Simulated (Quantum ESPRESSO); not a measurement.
AlAs:

```
CELL_PARAMETERS angstrom
0.00000 2.83040 2.83040
2.83040 0.00000 2.83040
2.83040 2.83040 0.00000
ATOMIC_POSITIONS crystal
As 0.75000 0.75000 0.75000
Al 0.00000 0.00000 0.00000
```

Base run:

```yaml
Program: Quantum ESPRESSO 7.5
Functional: PBEsol
Potentials_or_basis: SG15 PBE 1.2
Cutoff: 1020 eV
Density_cutoff: 4082 eV
k_mesh: 8 × 8 × 8
Occupations: fermi-dirac, width 0.05 eV
Spin: no spin polarisation
```

Its results: band gap on the k mesh 1.26 eV, indirect (least direct gap 1.91 eV); pressure 1.5 GPa.

Problem. The run is repeated on the same cell with these changes: functional from PBEsol to RPBE. What comes out?

Solution. Band gap on the k mesh 1.53 eV, indirect (least direct gap 2.17 eV); pressure 4.1 GPa.

RPBE binds less tightly than PBEsol, so the same cell stands under more pressure.

Caveats: the potentials were made for another functional, which shifts forces and pressure.

Wall times with 2 atoms in the input: PBEsol band structure, 55 s; RPBE band structure, 57 s. They ran on one thread of Intel Xeon Platinum 8223CL (Skylake/Cascade Lake). The times give a sense of scale, and aren't a controlled comparison. The hosts were shared with other jobs, which can slow a run.
